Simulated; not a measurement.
# MgO with Cu replacing Mg: field gradients at two levels of theory

Cell: a supercell of MgO (rock salt type, Fm-3m) built from a refined structure from the COD, with the ions relaxed around the defect (PBE).

Space group I4/mmm (No. 139); a = 8.9456, c = 12.6510 Å.

```
site  Wyckoff  site symmetry       x       y       z
  Cu       2a          4/mmm  0.0000  0.0000  0.0000
 Mg2       8i           m2m.  0.3325  0.0000  0.0000
 Mg4      16m            ..m  0.1649  0.8351  0.1677
 Mg5      16n            .m.  0.5000  0.8335  0.1665
Mg15       4e            4mm  0.0000  0.0000  0.3360
Mg17       8h           m.2m  0.8333  0.8333  0.5000
 O28      16n            .m.  0.3330  0.0000  0.1667
 O30       4e            4mm  0.0000  0.0000  0.1765
 O32      16m            ..m  0.8321  0.8321  0.3350
 O34       8h           m.2m  0.6649  0.6649  0.5000
 O35       8j           m2m.  0.0000  0.6663  0.5000
 O41       2b          4/mmm  0.0000  0.0000  0.5000
```

One atom of each set is listed; the run and its k-mesh use a cell of 54 atoms with edges of 8.95, 8.95, 8.95 Å.

First run. All values are calculated (DFT, PBE, plane waves and PAW, scalar-relativistic, collinear spin, 420 eV cutoff, Γ-centred 3×3×3 k-points, Fermi–Dirac smearing 0.01 eV), not measured. Start moments as typed (μB): 1 on each Cu, none on the rest.

```csv
site,V_zz (10²¹ V/m²),η,m (μB)
Cu,-20.8,0.00,0.61
Mg2,0.081,0.49,0.00
Mg4,0.28,0.67,0.00
Mg5,0.048,0.70,0.00
Mg15,-0.98,0.00,0.00
Mg17,0.49,0.99,0.00
O28,-0.16,0.17,0.00
O30,0.49,0.00,0.00
O32,-0.16,0.39,0.00
O34,4.44,0.01,0.08
O35,0.33,0.39,0.00
O41,-0.18,0.00,0.00
```

Second run. The same atoms and settings, except that the functional is r2SCAN and the cutoff is 500 eV.

Question: Given the first result, estimate the second.

Answer: 

```json
{"site": "Cu", "V_zz": "-24.7", "η": "0.00", "change of V_zz": "-3.88", "m (μB)": "0.68"}
{"site": "Mg2", "V_zz": "0.079", "η": "0.58", "change of V_zz": "0.00", "m (μB)": "0.00"}
{"site": "Mg4", "V_zz": "0.29", "η": "0.65", "change of V_zz": "+0.01", "m (μB)": "0.00"}
{"site": "Mg5", "V_zz": "0.049", "η": "0.71", "change of V_zz": "0.00", "m (μB)": "0.00"}
{"site": "Mg15", "V_zz": "-1.03", "η": "0.00", "change of V_zz": "-0.05", "m (μB)": "0.00"}
{"site": "Mg17", "V_zz": "-0.50", "η": "0.99", "change of V_zz": "–", "m (μB)": "0.00"}
{"site": "O28", "V_zz": "-0.17", "η": "0.27", "change of V_zz": "-0.01", "m (μB)": "0.00"}
{"site": "O30", "V_zz": "0.29", "η": "0.00", "change of V_zz": "-0.20", "m (μB)": "0.00"}
{"site": "O32", "V_zz": "-0.20", "η": "0.35", "change of V_zz": "-0.04", "m (μB)": "0.00"}
{"site": "O34", "V_zz": "4.14", "η": "0.02", "change of V_zz": "-0.30", "m (μB)": "0.08"}
{"site": "O35", "V_zz": "0.31", "η": "0.42", "change of V_zz": "-0.02", "m (μB)": "0.00"}
{"site": "O41", "V_zz": "-0.19", "η": "0.00", "change of V_zz": "-0.01", "m (μB)": "0.00"}
```

The largest change of V_zz along a kept axis is on Cu, from -20.8 to -24.7. In per cent, |V_zz| changes by +19 on Cu, +5 on Mg, -7 on O (all sites that start above 0.5). On Mg17 the largest principal value lies along another axis in the second run, so the two V_zz can't be compared directly.

The defect repeats with the cell of 54 atoms, so it feels its images: sites between two images don't show the values beside a lone defect, and zeros or small values of η there can come from the images' arrangement.
For the first run: The centre was started off its lattice site, so that it could distort. With a gap of 0.1 eV on this mesh, small gradients can still move by 0.1 × 10²¹ V/m² or more as the k-mesh gets denser.
For the second run: The program didn't check the stability of this electronic state in full, so a lower one may lie near. With a gap of 0.7 eV on this mesh, small gradients can still move by 0.1 × 10²¹ V/m² or more as the k-mesh gets denser.

Time and hardware: of two timed runs behind this (inputs of 54 atoms), the shorter needed 2.5 min of wall time and the longer 16 min, on 4 threads of Arm Neoverse V2. Launch command: `dft run input.yaml --threads 4 --pin off --max-ram 10240MiB --backend cpu --events-out ev --progress --plain --runs-dir out`. The hosts were shared, so the times are rough. The program was a development build.
